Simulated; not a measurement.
input.yaml

```yaml
crystal:
  lattice:
    - [-2.71, 2.71, 4.359]
    - [2.71, -2.71, 4.359]
    - [2.71, 2.71, -4.359]
  atoms:
    - { symbol: Si, position: [0.0, 0.0, 0.0] }
    - { symbol: Si, position: [0.75, 0.25, 0.5] }
    - { symbol: S, position: [0.375, 0.3522, 0.4772] }
    - { symbol: S, position: [0.6478, 0.125, 0.0228] }
    - { symbol: S, position: [0.875, 0.8978, 0.5228] }
    - { symbol: S, position: [0.1022, 0.625, 0.9772] }
basis:
  ecutwfc: 500
kpoints:
  mp_grid: { grid: [6, 6, 6] }
hamiltonian:
  xc: r2scan
scf:
  occupations: { method: gaussian, width: 0.02 }
output:
  forces: true
  stress: true
  eigenvalues: true
relax:
  adjacent_minimum: "off"
  f_tol: 0.005
  max_steps: 80
  cell: { stress_tol: 0.05 }
```

Command:
```bash
dft run input.yaml --threads 2 --pin off --max-ram 5120MiB --backend cpu --events-out ev --progress --plain --runs-dir out
```

These are results of DFT r2SCAN, scalar-relativistic, plane waves, PAW, not measurements.

Part of what the program printed, abridged (final results; tables in files aren't shown):

```
SCF 6 converged in 5 iterations: F = -4905.832610 eV  dr2 = 4.38e-11
SCF converged after 5 iterations
Free energy (F): -4905.832610 eV
Harris-Foulkes:  -4905.832610 eV  (|F-HF|=1.82e-11)
Internal energy: -4905.832610 eV  (E = F + TS)
E sigma→0 (E₀):  -4905.832610 eV
Fermi energy:    5.029666 eV
--- Per-component energies (eV) ---
  E_band       = -69.279211
  E_kinetic    = 511.859187
  E_local      = -702.904554  (includes V_loc(G=0)·N_el)
  E_nonlocal   = 160.656828
  E_hartree    = 221.888383
  E_xc         = -470.842537
  E_vxc        = -479.950960  (∫ρ·V_xc dr)
  E_paw        = -3476.820583  (= ΣΔE_a)
  E_vpaw       = -25.330902  (= ΣTr[D̂ρ^β])
  E_aug_tail   = 0.000012  (compensation charges beyond the density's cutoff)
  E_vtau       = 22.614469  (kinetic-family band-sum trace: ∫τ·v_τ [+ j·A + Jᵃ·Aᵃ] dr)
  E_ewald      = -1149.077414
  E_core_change = -0.591933  (= ΣΔE_core)
  E_smearing   =  0.000000  (= −TS)
--- Forces (eV/Å), atoms counted from 1 ---
  atom   1  Si     0.00000000     0.00000000     0.00000000
  atom   2  Si     0.00000000     0.00000000     0.00000000
  atom   3  S     -0.00189129     0.00000000     0.00000000
  atom   4  S      0.00000000     0.00189129     0.00000000
  atom   5  S      0.00189129     0.00000000     0.00000000
  atom   6  S      0.00000000    -0.00189129     0.00000000
--- Stress (GPa, compression-positive) ---
       -0.008292       0.000000       0.000000
        0.000000      -0.008292       0.000000
        0.000000       0.000000      -0.007411
  P = ⅓ Tr σ = -0.0080 GPa (-0.080 kbar)
--- Band table (eV; the first three rows and the last of 30) ---
  k-point 0: bands = ["-11.5407", "-9.1010", "-9.1010", "-8.5947", "-5.3918", "-1.7567", "-1.7567", "-0.8838", "-0.8586", "-0.0102", "1.5105", "1.8955", "1.8955", "2.7579", "2.7579", "3.0976", "6.7966", "8.0478", "8.0904", "9.3623", "9.3623", "9.9852"]
  k-point 1: bands = ["-11.3996", "-9.3257", "-9.1366", "-8.6818", "-5.1419", "-2.3038", "-1.5889", "-0.7262", "-0.2167", "-0.1123", "1.7169", "1.8485", "1.9620", "2.4255", "2.6686", "2.8467", "7.1296", "8.2642", "8.4209", "9.1885", "9.4289", "10.1455"]
  k-point 2: bands = ["-11.0042", "-9.8344", "-9.1790", "-8.9096", "-4.5388", "-3.0527", "-1.1304", "-0.5296", "-0.2550", "0.5636", "1.1194", "1.8233", "2.3517", "2.4018", "2.7148", "2.8375", "7.5164", "7.8661", "8.4951", "8.8741", "9.5043", "9.5732"]
  k-point 29: bands = ["-10.4205", "-10.4205", "-9.2031", "-9.2031", "-3.4591", "-3.4591", "-0.9236", "-0.9236", "1.0000", "1.0000", "1.3146", "1.3146", "1.3930", "1.3930", "3.0865", "3.0865", "7.2082", "7.2082", "7.3490", "7.3490", "9.7414", "9.7414"]
--- Relaxed structure (5 steps of the walk, 5 accepted, 1 SCFs on fresh bases) ---
  F+E_penalty+E_count = -4905.83261014 eV   max|allowed force component| = 1.891e-3 eV/Å   (the final SCF, on the basis selected at the relaxed cell)
  cell:  # Å, volume = 134.1280 Å³
    - [-2.77695778, 2.77695778, 4.34831319]
    - [2.77695778, -2.77695778, 4.34831319]
    - [2.77695778, 2.77695778, -4.34831319]
  atoms:
    - { symbol: Si, position: [0.0, 0.0, 0.0] }
    - { symbol: Si, position: [0.75, 0.25000000, 0.5] }
    - { symbol: S, position: [0.375, 0.34271072, 0.46771072] }
    - { symbol: S, position: [0.65728927, 0.12499999, 0.03228927] }
    - { symbol: S, position: [0.87499999, 0.90728927, 0.53228927] }
    - { symbol: S, position: [0.09271072, 0.62500000, 0.96771072] }
```

The relaxation met its thresholds.

It took 38 s on 2 threads of Oxide Virtual Turin-like Processor (Zen 5), with other jobs on the host, peak memory 0.8 GiB.